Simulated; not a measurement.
An input (plane waves, PAW) for SrMn2As2 that has something wrong with it:

```yaml
crystal:
  lattice:
    - [4.293435367091, 2.886764197332e-11, 0.0]
    - [-2.146717683571, 3.718224097393, 0.0]
    - [0.0, 0.0, 7.2747942517]
  atoms:
    - { symbol: As, position: [0.6666666666667, 0.3333333333333, 0.7291666569] }
    - { symbol: As, position: [0.3333333333333, 0.6666666666667, 0.2708333432] }
    - { symbol: Mn, position: [0.6666666666667, 0.3333333333333, 0.3833482914], spin: 3.5 }
    - { symbol: Mn, position: [0.3333333333333, 0.6666666666667, 0.6166517087], spin: -3.5 }
    - { symbol: Sr, position: [0.0, 0.0, -4.0e-10] }
basis:
  ecutwfc: 500
  ecutrho_ratio: 4
kpoints:
  mp_grid: { grid: [8, 8, 4] }
hamiltonian:
  xc: r2scan
  hubbard: { sites: [{ species: Mn, l: f, u_eff: 4.0 }] }
scf:
  occupations: { method: gaussian, width: 0.05 }
  max_iter: 80
output:
  forces: true
  stress: true
magnetization:
  spin_polarized: true
```

Launched as:
```sh
dft run input.yaml --threads 4 --pin off --max-ram 7168MiB --backend cpu --events-out ev --progress --plain --runs-dir out
```

**Question.** What is wrong with it?

**Answer.** A U on a shell that isn't there. Against the sound input: hamiltonian.hubbard: {"sites": [{"species": "Mn", "l": "f", "u_eff": 4.0}]} (the cap on iterations is only a precaution).

What the program printed:

```
Error: inconsistent input (hamiltonian.hubbard.sites[].l, hamiltonian.hubbard.sites[].shell): the file of Mn doesn't list 4f, and it can't be added: PBE doesn't bind the shell 4f of the free atom, whose level lies at +1.09 eV. Type an atom or ion with it (hamiltonian.pseudopotentials.projection_atoms), take another file or name another shell
```

The input was refused before any iteration. Cost: 0.17 s on 4 threads of Arm Neoverse V1, on a shared host, peak memory 0.097 GiB. The run before the change (r²SCAN, 500 eV, 8×8×4 mesh) gave:

| run | P (GPa) | gap on the mesh (eV) | cell moment (μB) | largest force component (eV/Å) |
| --- | --- | --- | --- | --- |
| sound | 0.0 | 0.41 | 0.00 | 0.008 |

The two runs also differ in their start: the sound one had the moments 0.00, 0.00, 4.48, -4.48, 0.00 μB typed, and went on from the state of an earlier run.

The chain of runs began from a structure of the Materials Project database, expanded in volume; all values here are this work's own. Such entries can be computed or ordered models and not known phases.

Of that run: The run wasn't fully tested for a lower electronic state.
